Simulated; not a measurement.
Density of states of a TiSi cell (a crystal with Si and Ti atoms exchanged, relaxed), per eV and atom, broadened by Gaussian smearing of width 0.1 eV and averaged over bins of 0.3 eV, from 8 eV under the Fermi level at most up to where the solved bands end.

These are results of an electronic-structure code, DFT PBE, scalar-relativistic, plane waves, PAW, not measurements.

Plane waves to 420 eV, a k mesh through Γ of 5×6×6 on the computed 16-atom cell and Gaussian smearing (0.10 eV); no spin polarisation.

```yaml
crystal:
  lattice:
    - [0.55931, 3.89923, -5.73811]
    - [-0.42501, 3.56943, 5.51451]
    - [6.02555, 0.12781, -0.62544]
  atoms:
    - { symbol: Ti, position: [0.02477, 0.34683, 0.68026] }
    - { symbol: Ti, position: [0.31958, 0.77921, 0.57564] }
    - { symbol: Si, position: [0.94891, 0.57589, 0.41800] }
    - { symbol: Ti, position: [0.62655, 0.18596, 0.42523] }
    - { symbol: Si, position: [0.98634, 0.96272, 0.82293] }
    - { symbol: Si, position: [0.35905, 0.19977, 0.82792] }
    - { symbol: Ti, position: [0.03577, 0.22939, 0.17275] }
    - { symbol: Si, position: [0.57983, 0.82041, 0.17754] }
    - { symbol: Ti, position: [0.70225, 0.58168, 0.77879] }
    - { symbol: Si, position: [0.21385, 0.09379, 0.45388] }
    - { symbol: Ti, position: [0.44513, 0.41344, 0.22659] }
    - { symbol: Si, position: [0.78958, 0.90385, 0.48562] }
    - { symbol: Si, position: [0.33495, 0.57221, 0.90711] }
    - { symbol: Ti, position: [0.63713, 0.05546, 0.87271] }
    - { symbol: Si, position: [0.82073, 0.44154, 0.07201] }
    - { symbol: Ti, position: [0.17310, 0.84343, 0.09529] }
```

```tsv
E − E_F (eV)	total	Ti 3d	Si 3p	Si 3s	Ti 4s
-7.90	0.134	0.014	0.038	0.066	0.013
-7.60	0.277	0.029	0.067	0.138	0.033
-7.30	0.297	0.036	0.070	0.153	0.028
-7.00	0.189	0.025	0.048	0.092	0.017
-6.70	0.215	0.033	0.052	0.107	0.017
-6.40	0.143	0.026	0.036	0.072	0.007
-6.10	0.165	0.028	0.049	0.073	0.010
-5.80	0.142	0.024	0.043	0.059	0.011
-5.50	0.084	0.016	0.027	0.032	0.006
-5.20	0.128	0.018	0.072	0.013	0.019
-4.90	0.284	0.039	0.174	0.018	0.040
-4.60	0.360	0.056	0.221	0.024	0.044
-4.30	0.397	0.067	0.252	0.025	0.039
-4.00	0.439	0.090	0.269	0.029	0.037
-3.70	0.469	0.105	0.292	0.027	0.031
-3.40	0.479	0.125	0.287	0.025	0.028
-3.10	0.567	0.167	0.332	0.026	0.027
-2.80	0.469	0.154	0.261	0.019	0.022
-2.50	0.498	0.192	0.247	0.022	0.022
-2.20	0.675	0.285	0.319	0.024	0.026
-1.90	0.628	0.293	0.274	0.019	0.022
-1.60	0.695	0.369	0.262	0.019	0.020
-1.30	0.668	0.401	0.209	0.015	0.017
-1.00	0.763	0.519	0.173	0.014	0.023
-0.70	0.870	0.634	0.148	0.017	0.026
-0.40	0.974	0.748	0.132	0.019	0.026
-0.10	0.753	0.589	0.092	0.013	0.019
0.20	0.603	0.481	0.069	0.011	0.014
0.50	0.673	0.545	0.070	0.013	0.013
```

The columns after the total are the largest Löwdin projections on the valence shells of the potentials, so they needn't add up, and the weight of a shell that a potential lacks goes to other orbitals. The cell has no gap on the mesh.

Cost: 2 runs of about 23 core-minutes in all (earlier runs that led there not counted), on Intel Xeon Processor @ 2.50GHz (Skylake/Cascade Lake) (shared hosts).